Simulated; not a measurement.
ZrTiN2:

```xyz
4
Lattice="3.1587 0.0000 0.0000 0.0000 3.1587 0.0000 0.0000 0.0000 4.4597" Properties=species:S:1:pos:R:3 pbc="T T T"
Zr    0.0000    0.0000    0.0000
Ti    1.5794    1.5794    2.2298
N     1.5794    1.5794    0.0000
N     0.0000    0.0000    2.2298
```

The cell comes from a database or a generator and needn't be the stable form of this composition.

Base run:

* Program: an electronic-structure code
* Functional: PBE
* Potentials or basis: built-in PAW
* Cutoff: 420 eV (not typed: the program's choice for these potentials)
* k mesh: 6 × 6 × 5
* Occupations: fermi-dirac, width 0.05 eV
* Spin: no spin polarisation

Its results: band gap on the k mesh none (metal or under the smearing width); pressure -2.7 GPa.

The run is repeated on the same cell with these changes: functional from PBE to r2SCAN0; cutoff from 420 eV (not typed: the program's choice for these potentials) to 500 eV (not typed: the program's choice for these potentials); k mesh from 6 × 6 × 5 to 5 × 5 × 4. What comes out?

Band gap on the k mesh none (metal or under the smearing width); pressure -10.2 GPa.

Several settings changed at once, so the effect can't be laid on one alone.

Caveats: some runs use coarse meshes; the PAW data sets come from PBE, with cores solved anew for the run's functional, which leaves a small shift of forces and pressure (some runs); the thresholds are loose for stress (some runs).

Wall time of the runs with 4 atoms in the input: PBE single point, 0.87 s; r2SCAN0 single point, 34 s. They ran on 2 threads of Arm Neoverse V2. Launch command: `dft run input.yaml --threads 2 --pin off --max-ram 5632MiB --backend cpu --events-out ev --progress --plain --runs-dir out`. This isn't a like-for-like benchmark. The hosts were shared, so the times are rough. The program was a development build.
